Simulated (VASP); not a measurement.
# LiBr (Fm-3m) in VASP: settings compared

The runs below take LiBr through single point, molecular dynamics, with BLYP, RPBE, vdW-DF2.

Everything below comes from runs of VASP 6.6.1. Logs are shortened: lines on timing, memory, paths and dates and some standing lists are left out, and cuts for length are marked.

## (1) The structure

Symmetry: Fm-3m, No. 225, cubic system. The conventional cell has a = 5.501 Å, b = 5.501 Å, c = 5.501 Å, α = 90.00°, β = 90.00°, γ = 90.00°. Around Br (site symmetry m-3m) lie 6 Li at 2.75 Å. Around Li (site symmetry m-3m) lie 6 Br at 2.75 Å.

## (2) Single point, BLYP

The input, run.py:

```python
from ase.calculators.vasp import Vasp
from ase.dft.bandgap import bandgap
from ase.spacegroup import crystal

atoms = crystal(
    ['Br', 'Li'],
    basis=[[0.5, 0.0, 0.0], [0.0, 0.0, 0.0]],
    spacegroup=225,
    setting=1,
    cellpar=[5.5013, 5.5013, 5.5013, 90.0, 90.0, 90.0],
    primitive_cell=True,
)
calc = Vasp(
    directory='calc',
    xc='blyp',
    pp='PBE',
    setups='recommended',
    prec='Accurate',
    encut=520,
    ediff=1e-06,
    ismear=0,
    sigma=0.05,
    lreal=False,
    lasph=True,
    nelm=60,
    algo='Fast',
    isif=2,
    lwave=False,
    lcharg=False,
    kpts=[8, 8, 8],
    gamma=True,
    nbands=12,
)
atoms.calc = calc

print('energy (eV):', atoms.get_potential_energy())
print('free energy (eV):', atoms.get_potential_energy(force_consistent=True))
print('forces (eV/A):')
print(atoms.get_forces())
print('stress (eV/A^3, Voigt):', atoms.get_stress())
print('Fermi level (eV):', calc.get_fermi_level())
gap, top, bottom = bandgap(calc)
print('band gap (eV):', gap, 'from (spin, k, band)', top, 'to', bottom)
```

Potentials or basis: VASP PAW PBE potentials, release 64 (Br, Li_sv).

Started as:

```console
$ python run.py
```

Log:

```text
energy (eV): -6.21283311
free energy (eV): -6.21283311
forces (eV/A):
[[-0.  0.  0.]
 [ 0. -0. -0.]]
stress (eV/A^3, Voigt): [-0.0104362 -0.0104362 -0.0104362 -0.        -0.        -0.       ]
Fermi level (eV): 0.9227116
band gap (eV): 5.1221 from (spin, k, band) (0, np.int64(0), np.int64(4)) to (0, np.int64(0), np.int64(5))
```

OUTCAR:

```text
ENCUT = 520.000000
   EDIFF = 1.00e-06
   GGA = B5
   PREC = Accurate
   ISIF = 2
   ISMEAR = 0
   NELM = 60
   LASPH = .TRUE.
   LREAL = .FALSE.

 ion  position               nearest neighbor table
   1  0.500  0.500  0.500-
   2  0.000  0.000  0.000-

  LATTYP: Found a face centered cubic cell.
 ALAT       =     5.5013000000

  Lattice vectors:

 A1 = (   0.0000000000,   2.7506500000,   2.7506500000)
 A2 = (   2.7506500000,   0.0000000000,   2.7506500000)
 A3 = (   2.7506500000,   2.7506500000,   0.0000000000)

Analysis of symmetry for initial positions (statically):
=====================================================================
 Subroutine PRICEL returns:
 Original cell was already a primitive cell.

 Routine SETGRP: Setting up the symmetry group for a
 face centered cubic supercell.

 Subroutine GETGRP returns: Found 48 space group operations
 (whereof 48 operations were pure point group operations)
 out of a pool of 48 trial point group operations.

The static configuration has the point symmetry O_h .

Analysis of symmetry for dynamics (positions and initial velocities):
=====================================================================
 Subroutine PRICEL returns:
 Original cell was already a primitive cell.

 Routine SETGRP: Setting up the symmetry group for a
 face centered cubic supercell.

 Subroutine GETGRP returns: Found 48 space group operations
 (whereof 48 operations were pure point group operations)
 out of a pool of 48 trial point group operations.

The dynamic configuration has the point symmetry O_h .

 Subroutine INISYM returns: Found 48 space group operations
 (whereof 48 operations are pure point group operations),
 and found     1 'primitive' translations

----------------------------------------------------------------------------------------

                                     Primitive cell

  volume of cell :      41.6233

  direct lattice vectors                    reciprocal lattice vectors
     0.000000000  2.750650000  2.750650000    -0.181775217  0.181775217  0.181775217
     2.750650000  0.000000000  2.750650000     0.181775217 -0.181775217  0.181775217
     2.750650000  2.750650000  0.000000000     0.181775217  0.181775217 -0.181775217

  length of vectors
     3.890006535  3.890006535  3.890006535     0.314843911  0.314843911  0.314843911

  position of ions in fractional coordinates (direct lattice)
     0.500000000  0.500000000  0.500000000
     0.000000000  0.000000000  0.000000000

  ion indices of the primitive-cell ions
   primitive index   ion index
                 1           1
                 2           2

----------------------------------------------------------------------------------------

 KPOINTS: KPOINTS created by Atomic Simulation Env

Automatic generation of k-mesh.
 Grid dimensions read from file:
 generate k-points for:    8    8    8

 Generating k-lattice:

  Cartesian coordinates                     Fractional coordinates (reciprocal lattice)
    -0.022721902  0.022721902  0.022721902     0.125000000  0.000000000  0.000000000
     0.022721902 -0.022721902  0.022721902     0.000000000  0.125000000  0.000000000
     0.022721902  0.022721902 -0.022721902     0.000000000  0.000000000  0.125000000

  Length of vectors
     0.039355489  0.039355489  0.039355489

  Shift w.r.t. Gamma in fractional coordinates (k-lattice)
     0.000000000  0.000000000  0.000000000

 Subroutine IBZKPT returns following result:
 ===========================================

 Found     29 irreducible k-points:

 Following reciprocal coordinates:
            Coordinates               Weight
  0.000000  0.000000  0.000000      1.000000
  0.125000  0.000000  0.000000      8.000000
  0.250000  0.000000  0.000000      8.000000
  0.375000  0.000000  0.000000      8.000000
  0.500000  0.000000  0.000000      4.000000
  0.125000  0.125000  0.000000      6.000000
[... 16 lines left out ...]
  0.500000  0.250000  0.125000     48.000000
 -0.375000  0.250000  0.125000     24.000000
 [... further k-points ...]
   k-points           NKPTS =     29   k-points in BZ     NKDIM =     29   number of bands    NBANDS=     12
   number of dos      NEDOS =    301   number of ions     NIONS =      2
   total plane-waves  NPLWV =  27000
   dimension x,y,z NGX =    30 NGY =   30 NGZ =   30
   dimension x,y,z NGXF=    60 NGYF=   60 NGZF=   60
   ions per type =               1   1
   NGX,Y,Z   is equivalent  to a cutoff of  12.82, 12.82, 12.82 a.u.
   NGXF,Y,Z  is equivalent  to a cutoff of  25.64, 25.64, 25.64 a.u.
 SYSTEM =  unknown system
   PREC   = accura    normal or accurate (medium, high low for compatibility)
   ISTART =      0    job   : 0-new  1-cont  2-samecut
   ICHARG =      2    charge: 1-file 2-atom 10-const
   ISPIN  =      1    spin polarized calculation?
   LNONCOLLINEAR =      F non collinear calculations
   LSORBIT =      F    spin-orbit coupling
   LASPH  =      T    aspherical Exc in radial PAW
   ENCUT  =  520.0 eV  38.22 Ry    6.18 a.u.   7.23  7.23  7.23*2*pi/ulx,y,z
   NELM   =     60;   NELMIN=  2; NELMDL= -5     # of ELM steps
   EDIFF  = 0.1E-05   stopping-criterion for ELM
   LREAL  =      F    real-space projection
   EDIFFG = 0.1E-04   stopping-criterion for IOM
   NSW    =      0    number of steps for IOM
   IBRION =     -1    ionic relax: 0-MD 1-quasi-New 2-CG
   NFREE  =      0    steps in history (QN), initial steepest desc. (CG)
   ISIF   =      2    stress and relaxation
   ISYM   =      2    0-nonsym 1-usesym 2-fastsym
   POTIM  = 0.5000    time-step for ionic-motion
   TEBEG  =    0.0;   TEEND  =   0.0 temperature during run
   PSTRESS=    0.0 pullay stress
   NELECT =      10.0000    total number of electrons
   NUPDOWN=      -1.0000    fix difference up-down
   EMIN   =  10.00;   EMAX   =-10.00  energy-range for DOS
   EFERMI =   0.00;   METHOD = LEGACY
   ISMEAR =     0;   SIGMA  =   0.05  broadening in eV -4-tet -1-fermi 0-gaus
   EFERMI_NEDOS =   21; number of points for ismear=-14 and -15
   IALGO  =     68    algorithm
   IMIX   =      4    mixing-type and parameters
     AMIX     =   0.40;   BMIX     =  1.00
     AMIX_MAG =   1.60;   BMIX_MAG =  1.00
  volume/ion in A,a.u.               =      20.81       140.44
  Fermi-wavevector in a.u.,A,eV,Ry     =   1.017723  1.923217 14.092366  1.035760
  Thomas-Fermi vector in A             =   2.151140
   LORBIT       =      0    0 simple, 1 ext, 2 COOP (PROOUT), +10 PAW based schemes
   GGA     = B5    functional components
   LHFCALC =     F    Hartree Fock is set to
   AEXX    =    0.0000 exact exchange contribution
   IVDW    =     0    specifies the selected vdW correction
   LEPSILON=     F    determine dielectric tensor
   LRPA    =     F    only Hartree local field effects (RPA)
 non-spin polarized calculation
 RMM-DIIS sequential band-by-band and
 Gauss-broadening in eV      SIGMA  =   0.05
  energy-cutoff  :      520.00
  volume of cell :       41.62
 maximum number of plane-waves:      1139
 NGX is ok and might be reduce to    30
   NGX = 15   NGY = 15   NGZ = 15

 number of electron      10.0000002 magnetization

 Free energy of the ion-electron system (eV)
  ---------------------------------------------------
  ext. energy  EPLUGINS =         0.00000000
  ---------------------------------------------------
  free energy    TOTEN  =        -6.21283311 eV

  energy without entropy =       -6.21283311  energy(sigma->0) =       -6.21283311

 E-fermi :   0.9227     XC(G=0):  -7.9712

 val. band max:        0.6531711394   @ k =   0.0000   0.0000   0.0000
 cond. band min:       5.7752689799   @ k =   0.0000   0.0000   0.0000
 fundamental gap:      5.1220978405
 Fermi energy:         0.9227116001

 k-point     1 :       0.0000    0.0000    0.0000
  band No.  band energies     occupation
      1     -44.4005      2.00000
      2     -12.7633      2.00000
      3       0.6532      2.00000
      4       0.6532      2.00000
      5       0.6532      2.00000
      6       5.7753      0.00000
      7      11.2508      0.00000
      8      11.2508      0.00000
      9      11.2508      0.00000
     10      12.9353      0.00000
     11      12.9353      0.00000
     12      12.9354      0.00000

 k-point     2 :       0.1250    0.0000    0.0000
  band No.  band energies     occupation
      1     -44.4003      2.00000
      2     -12.7010      2.00000
      3       0.0862      2.00000
      4       0.6118      2.00000
      5       0.6118      2.00000
      6       6.2861      0.00000
      7      10.5500      0.00000
      8      11.0446      0.00000
      9      11.0447      0.00000
     10      12.1215      0.00000
     11      12.1215      0.00000
     12      13.3421      0.00000

 k-point     3 :       0.2500    0.0000    0.0000
  band No.  band energies     occupation
      1     -44.4000      2.00000
      2     -12.5433      2.00000
      3      -0.9826      2.00000
      4       0.5175      2.00000
      5       0.5175      2.00000
      6       6.7806      0.00000
      7       9.8994      0.00000
      8       9.8995      0.00000
      9      10.5449      0.00000
     10      13.0705      0.00000
     11      13.0705      0.00000
     12      13.7628      0.00000
[... 286 lines left out ...]
 k-point    23 :       0.5000    0.2500    0.1250
  band No.  band energies     occupation
      1     -44.3994      2.00000
      2     -12.2729      2.00000
      3      -1.6782      2.00000
      4      -0.5655      2.00000
      5       0.1495      2.00000
      6       7.9885      0.00000
      7       8.6495      0.00000
      8       9.9114      0.00000
      9      10.8102      0.00000
     10      13.4022      0.00000
     11      16.1354      0.00000
     12      16.5124      0.00000

 k-point    24 :      -0.3750    0.2500    0.1250
  band No.  band energies     occupation
      1     -44.3993      2.00000
      2     -12.2107      2.00000
      3      -1.8936      2.00000
      4      -0.6575      2.00000
      5       0.0568      2.00000
      6       7.8470      0.00000
      7       8.6148      0.00000
      8       9.9259      0.00000
      9      11.4865      0.00000
     10      14.2977      0.00000
     11      14.6757      0.00000
     12      17.2255      0.00000

 [... further k-points ...]

------------------------ aborting loop because EDIFF is reached ----------------------------------------

  FORCE on cell =-STRESS in cart. coord.  units (eV):
  Direction    XX          YY          ZZ          XY          YZ          ZX
  --------------------------------------------------------------------------------------
  -------------------------------------------------------------------------------------
  Total        0.4343883      0.4343883      0.4343883      0.0000000      0.0000000      0.0000000
  in kB       16.7206309     16.7206309     16.7206309      0.0000000      0.0000000      0.0000000
  external PRESSURE =      16.7206309 kB  Pullay stress =       0.0000000 kB

 VOLUME and BASIS-vectors are now :
 -----------------------------------------------------------------------------
  energy-cutoff  :      520.00
  volume of cell :       41.62
      direct lattice vectors                 reciprocal lattice vectors
     0.000000000  2.750650000  2.750650000    -0.181775217  0.181775217  0.181775217
     2.750650000  0.000000000  2.750650000     0.181775217 -0.181775217  0.181775217
     2.750650000  2.750650000  0.000000000     0.181775217  0.181775217 -0.181775217

 POSITION                                       TOTAL-FORCE (eV/Angst)
 -----------------------------------------------------------------------------------
      2.75065      2.75065      2.75065        -0.000000      0.000000      0.000000
      0.00000      0.00000      0.00000         0.000000     -0.000000     -0.000000
 -----------------------------------------------------------------------------------
    total drift:                               -0.000000     -0.000000      0.000000

  FREE ENERGIE OF THE ION-ELECTRON SYSTEM (eV)
  ---------------------------------------------------
  free  energy   TOTEN  =        -6.2128331062 eV

  energy  without entropy=       -6.2128331062  energy(sigma->0) =       -6.21283311
```

INCAR:

```text
AGGAC = 1.000000
AGGAX = 1.000000
ALDAC = 0.000000
ENCUT = 520.000000
SIGMA = 0.050000
ALDAX = 1.000000
EDIFF = 1.00e-06
ALGO = Fast
GGA = B5
PREC = Accurate
ISIF = 2
ISMEAR = 0
NBANDS = 12
NELM = 60
LASPH = .TRUE.
LCHARG = .FALSE.
LWAVE = .FALSE.
LREAL = .FALSE.
```

It took 23 s on 1 thread of AMD EPYC 9R45 (Zen 5), shared host; peak memory 0.13 GiB.

Results:

- Free energy: -6.2128 eV
- Band gap on the k mesh: 5.12 eV, direct

Caveat: the cutoff is under 1.25 times the usual one of these potentials, so pressure, stress and relaxed cells hold a basis-set (Pulay) error; the PAW data sets were made with another functional, which shifts forces and pressure a little. A hybrid or GW would open this gap; BLYP tends to underestimate it.

[end of part 1 of 2]
